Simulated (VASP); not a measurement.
LiMoO2: single point with RPBE

LiMoO2:

```
Mo O Li
1.0
     5.58364    0.00000    0.00000
     4.89691    2.68277    0.00000
     4.89691    1.25349    2.37192
Mo O Li
1 2 1
Direct
  0.00000 0.00000 0.00000
  0.75361 0.75361 0.75361
  0.24639 0.24639 0.24639
  0.50000 0.50000 0.50000
```

The cell comes from a database or a generator and needn't be the stable form of this composition.

```yaml
Program: VASP 6.6.1
Task: single point
Functional: RPBE
Potentials_or_basis: VASP PAW PBE potentials, release 64 (Mo, O, Li)
Cutoff: 500 eV
k_mesh: 11 × 11 × 11
Occupations: gaussian, width 0.02 eV
Spin: no spin polarisation
Further_INCAR_settings: ALGO = Normal; EDIFF = 1.00e-07
```

The pressure is 11.1 GPa. The largest force is 0.273 eV/Å and the band gap on the k mesh is none (metal or under the smearing width).

Forces in eV/Å, atoms in the order of the input:
```
Mo   0.000  0.000  0.000
O    0.261  0.067  0.040
O   -0.261 -0.067 -0.040
Li   0.000  0.000  0.000
```

Stress tensor (GPa, compression positive):
```
11.21  0.03  0.02
 0.03 11.10  0.00
 0.02  0.00 11.10
```

Levels at points of the mesh, in eV from the Fermi level:
| k point | band 6 | band 7 | band 8 | band 9 | band 10 | band 11 | band 12 | band 13 |
| --- | --- | --- | --- | --- | --- | --- | --- | --- |
| (0.00, 0.00, 0.00) | -3.87 | -2.74 | -2.74 | -1.78 | -0.54 | -0.54 | 2.78 | 2.78 |

Wall time 97 s on 1 thread of Intel(R) Xeon(R) 6975P-C (Granite Rapids) (shared host), peak memory 0.31 GiB.

Caveat: the PAW data sets were made with another functional, which shifts forces and pressure a little; an odd number of electrons without spin polarisation forces a metal; a magnetic or distorted state may lie lower.
